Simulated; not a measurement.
**TiSi: the effect of functional**

Crystal: TiSi.

```
CELL_PARAMETERS angstrom
3.74761 0.00000 0.00000
0.00000 1.78228 2.11057
0.00000 -1.78228 2.11057
ATOMIC_POSITIONS crystal
Ti 0.00000 0.04484 0.04484
Si 0.50000 0.55666 0.55666
```

The cell comes from a database or a generator and needn't be the stable form of this composition.

The cell isn't the ideal one: volume scaled by 0.96.

Alike in all runs:

| Quantity | Value |
| --- | --- |
| Program | unnamed code |
| Task | single point |
| Potentials or basis | built-in PAW |
| k mesh | 7 × 10 × 10 |
| Occupations | fermi-dirac, width 0.05 eV |
| Spin | no spin polarisation |

Task: One run gave: pressure 4.1 GPa; largest force 0.06 eV/Å. Which functional did it use?
A. r2SCAN
B. PBEsol
C. LDA

Result: A.

| functional | cutoff | pressure (GPa) | largest force (eV/Å) |
| --- | --- | --- | --- |
| LDA | 420 eV (not typed: the program's choice for these potentials) | -2.6 | 0.05 |
| PBEsol | 420 eV (not typed: the program's choice for these potentials) | 1.3 | 0.05 |
| r2SCAN | 500 eV (not typed: the program's choice for these potentials) | 4.1 | 0.06 |

Caveats: the PAW data sets come from PBE, with cores solved anew for the run's functional, which leaves a small shift of forces and pressure.

Runs at the PBE level aren't shown here.

Wall times with 2 atoms in the input: LDA single point, 7.5 s; PBEsol single point, 7.7 s; r2SCAN single point, 13 s. They ran on 2 threads of Intel Xeon at 2.5 GHz (Skylake/Cascade Lake). This isn't a like-for-like benchmark. The hosts were shared, so the times are rough. The program was a development build.
